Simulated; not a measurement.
## RbYP₂O₇: checking a database structure before trusting its electric field gradients

The cell is a measured structure from the Crystallography Open Database (COD), taken as it stands.

Space group P2_1/c (No. 14); a = 7.7060, b = 10.9270, c = 8.6490 Å, β = 105.31°.

| site | Wyckoff | site symmetry | x | y | z |
| --- | --- | --- | --- | --- | --- |
| Rb | 4e | 1 | 0.1911 | 0.3187 | 0.0577 |
| Y | 4e | 1 | 0.2345 | 0.5975 | 0.7505 |
| P9 | 4e | 1 | 0.4366 | 0.6383 | 0.1846 |
| P13 | 4e | 1 | 0.1293 | 0.9002 | 0.8159 |
| O17 | 4e | 1 | 0.3341 | 0.9299 | 0.8040 |
| O21 | 4e | 1 | 0.0723 | 0.7310 | 0.2460 |
| O25 | 4e | 1 | 0.6243 | 0.5780 | 0.2388 |
| O29 | 4e | 1 | 0.1510 | 0.5975 | 0.4887 |
| O33 | 4e | 1 | 0.3420 | 0.6114 | 0.0146 |
| O37 | 4e | 1 | 0.0080 | 0.5018 | 0.2163 |
| O41 | 4e | 1 | 0.4585 | 0.7749 | 0.2265 |

One atom of each set is listed.

Computed with an electronic-structure code: DFT, PBE, plane waves and PAW, scalar-relativistic, 420 eV cutoff, Γ-centred 4×3×3 k-points, Fermi–Dirac smearing 0.02 eV.

(1) Do the atoms and the cell lie near the calculated equilibrium?

Answers

(1) No. The largest force is 3.2 eV/Å, on atom 13 (P: 4 O at 1.46–1.64 Å), and the pressure is 4.2 GPa, with principal stresses up to 9 GPa in size. Such values can come from imprecise or misplaced coordinates, missing atoms or a wrong setting of the space group; the run alone doesn't tell which, and gradients calculated on this entry can't be taken for those of the compound at ambient conditions.

The run behind this (44 atoms in its input) took 83 s (wall time) on 4 threads of Arm Neoverse V1. Command: `dft run input.yaml --threads 4 --pin off --max-ram 8192MiB --backend cpu --events-out ev --progress --plain --runs-dir out`. The host was shared, and the program was a development build.
